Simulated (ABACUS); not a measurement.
Fe2O3 (Hematite) in ABACUS: the effect of starting spin order

Fe2O3 (Hematite):

```
Fe O
1.0
     2.51900    1.45435    4.59067
    -2.51900    1.45435    4.59067
     0.00000   -2.90869    4.59067
Fe O
4 6
Direct
  0.35530 0.35530 0.35530
  0.14470 0.14470 0.14470
  0.64470 0.64470 0.64470
  0.85530 0.85530 0.85530
  0.55590 0.25000 0.94410
  0.25000 0.94410 0.55590
  0.94410 0.55590 0.25000
  0.44410 0.75000 0.05590
  0.75000 0.05590 0.44410
  0.05590 0.44410 0.75000
```

Alike in all runs:

- Program: ABACUS 3.10.1
- Task: single point
- Functional: PBE
- Potentials or basis: PseudoDojo NC SR 0.4.1 PBE standard
- Cutoff: 1361 eV
- Density cutoff: 5442 eV
- Basis: DZP LCAO (the cutoffs set its grid)
- k mesh: 4 × 4 × 4
- Occupations: fermi-dirac, width 0.05 eV

```tsv
starting spin order	spin	starting moments	energy over the lowest run (meV/atom)	pressure (GPa)	largest force (eV/Å)	final net moment (μB)	final largest site moment (μB)
no spin	no spin polarisation	-	?	?	?	?	?
fm	collinear spin, ferromagnetic start	[3.0, 3.0, 3.0, 3.0, 0.0, 0.0, 0.0, 0.0, 0.0, 0.0] μB	210.8	2.2	0.59	16.28	3.75
afm	collinear spin, antiferromagnetic start	[3.0, -3.0, 3.0, -3.0, 0.0, 0.0, 0.0, 0.0, 0.0, 0.0] μB	0.0	0.4	0.19	0.00	3.84
ferri	collinear spin, ferrimagnetic start	[3.0, -1.5, 3.0, -1.5, 0.0, 0.0, 0.0, 0.0, 0.0, 0.0] μB	0.0	0.4	0.19	0.00	3.84
```

Q: What does the run with starting spin order no spin give?

A: Energy over the lowest run 417.8 meV/atom; pressure -26.2 GPa; largest force 0.54 eV/Å; final net moment 0.00 μB; final largest site moment 0.00 μB.

Caveats: some runs use coarse meshes; the atomic orbitals were generated for these runs and aren't a published set; the basis of atomic orbitals isn't converged, which shifts pressures, moduli and gaps.

Time and hardware: 4 timed runs behind this (PBE single point; inputs of 10 atoms) took 25 to 73 s of wall time each, on 4 MPI ranks of Intel Xeon 6975P-C (Granite Rapids). The hosts were shared with other jobs.
